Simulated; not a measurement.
A plane-wave DFT run (scalar-relativistic PAW potentials unless the input names others): input and command.

```yaml
crystal:
  lattice:
    - [3.6178935333, 0.0, 0.0]
    - [-1.8089467667, 3.133187708, 0.0]
    - [0.0, 0.0, 44.2445746401]
  atoms:
    - { symbol: S, position: [0.6666666667, 0.3333333333, 0.3957247005] }
    - { symbol: Hf, position: [0.0, 0.0, 0.4286318592] }
    - { symbol: S, position: [0.3333333333, 0.6666666667, 0.4614254014] }
    - { symbol: S, position: [0.3333333333, 0.6666666667, 0.53857461] }
    - { symbol: Hf, position: [0.0, 0.0, 0.5713681286] }
    - { symbol: S, position: [0.6666666667, 0.3333333333, 0.6042753004] }
  periodic: [true, true, false]
basis:
  ecutwfc: 420
kpoints:
  mp_grid: { grid: [12, 12, 1] }
hamiltonian:
  xc: pbe
  dispersion: d3bj
scf:
  occupations: { method: gaussian, width: 0.02 }
  NELM: 0.3
  max_iter: 80
output:
  forces: true
  eigenvalues: true
  stress: true
```

```bash
dft run input.yaml --threads 2 --pin off --max-ram 5120MiB --backend cpu --events-out ev --progress --plain --runs-dir out
```

Question: What is wrong with this input?

Answer: The program refuses it, because of a keyword of another program (scf.NELM: not typed → 0.3). Without that key it is accepted.

Abridged log:
```
Error: YAML parse error: error: line 23 column 3: unknown field `NELM`, expected one of max_iter, algorithm, n_extra_bands, self_checks, convergence, lower_state_search, omitted_lower_state_checks, lower_solution_reach, mixing, occupations, eigensolver, initial_density, exx
  --> <input>:23:3
   |
21 | scf:
22 |   occupations: { method: gaussian, width: 0.02 }
23 |   NELM: 0.3
   |   ^ unknown field `NELM`, expected one of max_iter, algorithm, n_extra_bands, self_checks, convergence, lower_state_search, omitted_lower_state_checks, lower_solution_reach, mixing, occupations, eigensolver, initial_density, exx
24 |   max_iter: 80
25 | output:
   |
```